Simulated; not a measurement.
**Band structure of CdS**

```xyz
4
Lattice="4.1348 0.0000 0.0000 -2.0674 3.5808 0.0000 0.0000 0.0000 6.7490" Properties=species:S:1:pos:R:3 pbc="T T T"
Cd    0.0000    2.3872    0.0000
Cd    2.0674    1.1936    3.3745
S     0.0000    2.3872    2.5984
S     2.0674    1.1936    5.9729
```

Atoms are numbered in the order listed.

The cell is COD entry 9008862, as deposited and not checked against the literature; nothing was relaxed. It differs from other determinations.

The calculation used DFT, PBE, all-electron LAPW, scalar-relativistic.

Numerical set-up: a Γ-centred 7×7×4 k mesh, Fermi–Dirac smearing of 0.01 eV, basis error target 1 meV/atom, no spin polarisation.

Points in fractions of the reciprocal vectors of this cell: Γ (0, 0, 0), M (0.5, 0, 0), K (0.333, 0.333, 0), A (0, 0, 0.5), L (0.5, 0, 0.5), H (0.333, 0.333, 0.5). The path joins them by straight lines in the order Γ–M–K–Γ–A–L–H–A–L; legs that retrace an earlier one aren't tabulated. Energies are in eV from the top of the valence band.

(1) List the levels at H between -20 and 6 eV.

(2) List the levels at A between -20 and 6 eV.

(3) List the levels at K between -20 and 6 eV.

(4) What is the band gap?

Results:

(1) -11.79 (×2), -7.48 (×2), -7.47 (×2), -7.25 (×4), -6.67 (×2), -4.02 (×2), -2.46 (×2), -1.06 (×2), 4.40 (×2).

(2) -12.12 (×2), -7.67 (×4), -7.40 (×2), -7.21 (×4), -2.39 (×2), -0.36 (×4), 2.82 (×2).

(3) -11.81 (×2), -7.59, -7.41 (×2), -7.39, -7.27 (×2), -7.26, -7.19, -6.69 (×2), -3.71 (×2), -3.08, -1.76 (×2), -1.74, 4.81, 5.10 (×2).

(4) 1.23 eV, direct at Γ.

Timing: the run behind this (4 atoms in its input) took 99 s (wall time) on one thread (processor not recorded). The command was `dft run input.yaml --threads 1 --pin off --max-ram 3072MiB --backend cpu --events-out ev --progress --plain --runs-dir out`. The program was a development build.
